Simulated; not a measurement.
Here is a calculation.

input.yaml

```yaml
crystal:
  lattice:
    - [3.115202, 0.0, 0.0]
    - [0.0, 3.115202, 0.0]
    - [0.0, 0.0, 3.115202]
  atoms:
    - { symbol: Rh, position: [0.0, 0.0, 0.0] }
    - { symbol: Ti, position: [0.5, 0.5, 0.5] }
kpoints:
  mp_grid: { grid: [9, 9, 9] }
  band_path:
    path:
      - [0.0, 0.0, 0.0]
      - [0.0, 0.5, 0.0]
      - [0.5, 0.5, 0.0]
      - [0.0, 0.0, 0.0]
      - [0.5, 0.5, 0.5]
      - [0.0, 0.5, 0.0]
    npoints: 8
scf:
  occupations: { method: fermi_dirac, width: 0.05 }
hamiltonian:
  xc: pbesol
  pseudopotentials: { kind: all_electron, datasets: crystal }
output:
  forces: true
  stress: true
  eigenvalues: true
```

Potentials or basis: all-electron PAW datasets made for the crystal.

Run with:

```sh
$ dft run input.yaml --threads 1 --pin off --max-ram 3072MiB --backend cpu --events-out ev --progress --plain --runs-dir out
```

Question: What does it give for the band gap along the path?

Answer: None (metal or under the smearing width).

Question: What does it give for the pressure?

Answer: -8.0 GPa.

Levels at the corners of the path, in eV from the Fermi level:
```
point  band 5  band 6  band 7  band 8  band 9  band 10
    Γ   -2.35   -2.35    0.75    0.75    2.42     2.42
    X   -2.64   -1.71   -1.14    0.26    0.26     0.46
    M   -0.86   -0.09    0.63    0.63    1.15     2.31
    Γ   -2.35   -2.35    0.75    0.75    2.42     2.42
    R   -1.83   -1.83   -0.80   -0.80    2.37     2.37
    X   -2.64   -1.71   -1.14    0.26    0.26     0.46
```

Run time: the PBEsol band structure behind this (2 atoms in its input) needed 30 s of wall time on one thread of Intel Xeon at 2.5 GHz (Skylake/Cascade Lake), with a peak memory of 0.46 GiB. The host was shared, and the program was a development build.
